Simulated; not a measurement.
# CaSe: one cell under several functionals

Aim: hold the geometry of CaSe and change the functional (LDA, PBEsol, r²SCAN), with LAPW and PAW, to see how pressure and electronic structure move.

The COD entry's cell or inner coordinates are ideal or old and differ from later refinements, so a difference from it is no clean test against experiment.

Method: DFT, scalar-relativistic, functionals as named in each step.

### Step 1. The structure to begin with

Symmetry: Fm-3m, No. 225, cubic system. The conventional cell has a = 5.912 Å, b = 5.912 Å, c = 5.912 Å, α = 90.00°, β = 90.00°, γ = 90.00°. Ca (site symmetry m-3m) is surrounded by 6 Se at 2.96 Å. Around Se (site symmetry m-3m) lie 6 Ca at 2.96 Å.

As a file:

```cif
data_structure
_symmetry_space_group_name_H-M 'Fm-3m'
_symmetry_Int_Tables_number 225
_cell_length_a 5.9120
_cell_length_b 5.9120
_cell_length_c 5.9120
_cell_angle_alpha 90.000
_cell_angle_beta 90.000
_cell_angle_gamma 90.000
_cell_volume 206.63
loop_
_atom_site_label
_atom_site_type_symbol
_atom_site_symmetry_multiplicity
_atom_site_Wyckoff_symbol
_atom_site_fract_x
_atom_site_fract_y
_atom_site_fract_z
_atom_site_occupancy
Ca1 Ca 4 a 0.00000 0.00000 0.00000 1
Se1 Se 4 b 0.50000 0.00000 0.00000 1
```

The file gives the conventional cell by its symmetry; the runs use the cell typed in the input.

Atoms are numbered in the order of the input: Ca1, Se2.

### Step 2. LDA, LAPW

input.yaml reads:

```yaml
crystal:
  lattice:
    - [0.0, 2.956, 2.956]
    - [2.956, 0.0, 2.956]
    - [2.956, 2.956, 0.0]
  atoms:
    - { symbol: Ca, position: [0.0, 0.0, 0.0] }
    - { symbol: Se, position: [0.5, 0.5, 0.5] }
kpoints:
  mp_grid: { grid: [7, 7, 7] }
  band_path:
    path:
      - [0.0, 0.0, 0.0]
      - [0.5, 0.0, 0.5]
      - [0.625, 0.25, 0.625]
      - [0.375, 0.375, 0.75]
      - [0.0, 0.0, 0.0]
      - [0.5, 0.5, 0.5]
      - [0.5, 0.25, 0.75]
      - [0.5, 0.0, 0.5]
    npoints: 5
scf:
  occupations: { method: fermi_dirac, width: 0.02 }
hamiltonian:
  xc: lda
  pseudopotentials: { kind: all_electron, lapw: { basis_error: 0.00025 } }
output:
  forces: true
  stress: true
  eigenvalues: true
```

Command:

```console
$ dft run input.yaml --threads 1 --pin off --max-ram 2048MiB --backend cpu --events-out ev --progress --plain --runs-dir out
```

### Step 3. LDA, PAW

input.yaml, as its differences from that of step 2:

```diff
@@ -25,3 +25,3 @@
   xc: lda
-  pseudopotentials: { kind: all_electron, lapw: { basis_error: 0.00025 } }
+  pseudopotentials: { kind: paw }
 output:
@@ -30 +30,6 @@
   eigenvalues: true
+  efg: { contact_densities: true }
+  write_density: true
+  write_potential: true
+  elf: true
+  volumetric_format: npy
```

### Step 4. PBEsol, LAPW

input.yaml, as its differences from that of step 3:

```diff
@@ -24,4 +24,4 @@
 hamiltonian:
-  xc: lda
-  pseudopotentials: { kind: paw }
+  xc: pbesol
+  pseudopotentials: { kind: all_electron, lapw: { basis_error: 0.00025 } }
 output:
@@ -30,6 +30 @@
   eigenvalues: true
-  efg: { contact_densities: true }
-  write_density: true
-  write_potential: true
-  elf: true
-  volumetric_format: npy
```

### Step 5. PBEsol, PAW

input.yaml, as its differences from that of step 4:

```diff
@@ -25,3 +25,3 @@
   xc: pbesol
-  pseudopotentials: { kind: all_electron, lapw: { basis_error: 0.00025 } }
+  pseudopotentials: { kind: paw }
 output:
@@ -30 +30,2 @@
   eigenvalues: true
+  efg: { contact_densities: true }
```

### Step 6. r²SCAN, LAPW

input.yaml, as its differences from that of step 5:

```diff
@@ -24,4 +24,4 @@
 hamiltonian:
-  xc: pbesol
-  pseudopotentials: { kind: paw }
+  xc: r2scan
+  pseudopotentials: { kind: all_electron, lapw: { basis_error: 0.00025 } }
 output:
@@ -30,2 +30 @@
   eigenvalues: true
-  efg: { contact_densities: true }
```

### Step 7. r²SCAN, PAW

input.yaml, as its differences from that of step 6:

```diff
@@ -25,3 +25,3 @@
   xc: r2scan
-  pseudopotentials: { kind: all_electron, lapw: { basis_error: 0.00025 } }
+  pseudopotentials: { kind: paw }
 output:
@@ -30 +30,6 @@
   eigenvalues: true
+  efg: { contact_densities: true }
+  write_density: true
+  write_potential: true
+  elf: true
+  volumetric_format: npy
```

(Steps that only read results are left out.)

Before running it: what results should come out? Wanted: pressure, LDA; pressure, PBEsol; pressure, r²SCAN; gap, LDA; gap, PBEsol; gap, r²SCAN.

As calculated:

| quantity | value |
| --- | --- |
| pressure, LDA (LAPW) | -3.12 GPa |
| pressure, PBEsol (LAPW) | -1.10 GPa |
| pressure, r²SCAN (LAPW) | 0.60 GPa |
| gap, LDA | 1.87 eV |
| gap, PBEsol | 1.93 eV |
| gap, r²SCAN | 2.49 eV |

**Reading.** LAPW pressures run LDA (-3.1 GPa) < PBEsol (-1.1 GPa) < r²SCAN (0.6 GPa); a lower pressure means a smaller equilibrium volume. Gaps: LDA 1.87, PBEsol 1.93, r²SCAN 2.49 eV. These are Kohn-Sham gaps; semilocal ones mostly lie below the measured gap. For LDA: A measured gap of CaSe is 3.85 eV (indirect; 2 K; a printed reference work, monograph, original work of 1988); the calculated 1.87 eV misses it by -51.3 %. So large a miss can be the level of theory's own, or it may mean another phase, state or a wrong row. Semilocal functionals fall short of gaps. The calculation has no temperature and no excitons, and leaves out spin-orbit coupling. The other levels miss it by -50 % (PBEsol), -35 % (r²SCAN). Over the pairs set side by side here (LDA, PBEsol, r²SCAN), PAW stays within 0.01 GPa of LAPW.

**Sources of the measured values.**

From a printed reference work, monograph, original work of 1988, for a bulk crystal of CaSe at 2 K: band gap 3.85 eV (indirect).

Cost: 6 timed runs behind this (inputs of 2 atoms) took 2.7 to 8.9 s of wall time each (median 4.3 s), on one thread of Intel Xeon 6975P-C (Granite Rapids). The hosts were shared, so the times are rough. The program was a development build.
